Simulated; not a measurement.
# Two states of CoPdO2

```yaml
crystal:
  lattice:
    - [1.43958, 0.83114, 6.03155]
    - [-2.87916, 1.66228, 12.06311]
    - [0.00000, -1.66228, 6.03155]
  atoms:
    - { symbol: Pd, position: [0.00000, 0.00000, 0.00000] }
    - { symbol: Pd, position: [0.00000, 0.50000, 0.00000] }
    - { symbol: Co, position: [0.50000, 0.25000, 0.50000] }
    - { symbol: Co, position: [0.50000, 0.75000, 0.50000] }
    - { symbol: O, position: [0.11215, 0.05607, 0.11215] }
    - { symbol: O, position: [0.11215, 0.55607, 0.11215] }
    - { symbol: O, position: [0.88785, 0.44393, 0.88785] }
    - { symbol: O, position: [0.88785, 0.94393, 0.88785] }
```

Level: PBE, with U_eff = 5.53 eV on Co d, U_eff = 1.43 eV on Pd d (all-electron-ortho-atomic projectors); 420 eV; 7×4×7 Γ-centred mesh; tetrahedron occupations; fixed geometry.

State A: no moments (collinear spin). State B: Co3 down, Co4 down (collinear spin).

Problem. Which state is lower, and how do they differ?

Solution. State A is lower by 96.4 meV an atom at zero smearing.

```
state  free energy (meV/atom)  largest moment in a small sphere (μB)  net moment (μB/cell)  gap on mesh (eV)  pressure (GPa)  largest force (eV/Å)
    A                     0.0                                   0.00                  0.00             metal            -4.1                  0.08
    B                    96.4                                   2.13                  4.14             metal            13.6                  1.89
```

Origin: a database entry at a rescaled volume. Caveats: empty levels are not fully converged; the k mesh is coarse if the cell is a metal; forces and stress under tetrahedra may miss the slope of the energy; another magnetic order, which this cell may not hold, can open a gap; atoms or cell far from equilibrium.

Cost: of two timed runs behind this (inputs of 8 atoms), the shorter took 1.7 min of wall time and the longer 3.1 min, on one thread of Intel Xeon 6975P-C (Granite Rapids). Launch command: `dft run input.yaml --threads 1 --pin off --max-ram 2560MiB --backend cpu --events-out ev --progress --plain --runs-dir out`. The hosts were shared, and the program was a development build.
